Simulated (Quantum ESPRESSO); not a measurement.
The system is CSO.

```
CELL_PARAMETERS angstrom
3.29399 1.90179 2.02352
-3.29399 1.90179 2.02352
0.00000 -3.80357 2.02352
ATOMIC_POSITIONS crystal
S 0.54100 0.54100 0.54100
O 0.99149 0.99149 0.99149
C 0.79770 0.79770 0.79770
```

The cell comes from a database or a generator and needn't be the stable form of this composition.

* Program: Quantum ESPRESSO 7.5
* Task: single point
* Functional: PBE
* Potentials or basis: SSSP 1.3 efficiency PBE
* Cutoff: 748 eV
* Density cutoff: 5987 eV
* k mesh: 7 × 7 × 7
* Occupations: fermi-dirac, width 0.05 eV
* Spin: no spin polarisation

On this cell: pressure 0.1 GPa; largest force 0.710 eV/Å; band gap on the k mesh 4.92 eV, indirect (least direct gap 5.05 eV).

The same run follows on a disturbed copy (atoms moved at random, drawn with an rms of 0.05 Å):

```xyz
3
Lattice="3.2940 1.9018 2.0235 -3.2940 1.9018 2.0235 0.0000 -3.8036 2.0235" Properties=species:S:1:pos:R:3 pbc="T T T"
S    -0.0152    0.0030    3.2736
O    -0.0321   -0.0177    6.0385
C    -0.0124    0.0357    4.8713
```

Task: What changes?

Result: The energy moves by +10.1 meV/atom; pressure -1.3 GPa; largest force 1.458 eV/Å; band gap on the k mesh 4.68 eV, indirect (least direct gap 4.81 eV).

Forces on the atoms (eV/Å):
```
S    0.043  0.181  1.361
O    0.058  0.202  0.042
C   -0.101 -0.383 -1.403
```

Stress tensor (GPa, compression positive):
```
 0.24 -0.01 -0.01
-0.01  0.21 -0.09
-0.01 -0.09 -4.30
```

Caveats: an odd mesh through Γ misses points on the zone boundary, where band edges often lie.

Cost: of two timed runs behind this (PBE single point; inputs of 3 atoms), the shorter took 32 s of wall time and the longer 96 s, on one thread of Intel Xeon Platinum 8488C (Sapphire Rapids). Launch command: `OMP_NUM_THREADS=1 pw.x -in pw.in > pw.out`. The hosts were shared with other jobs.
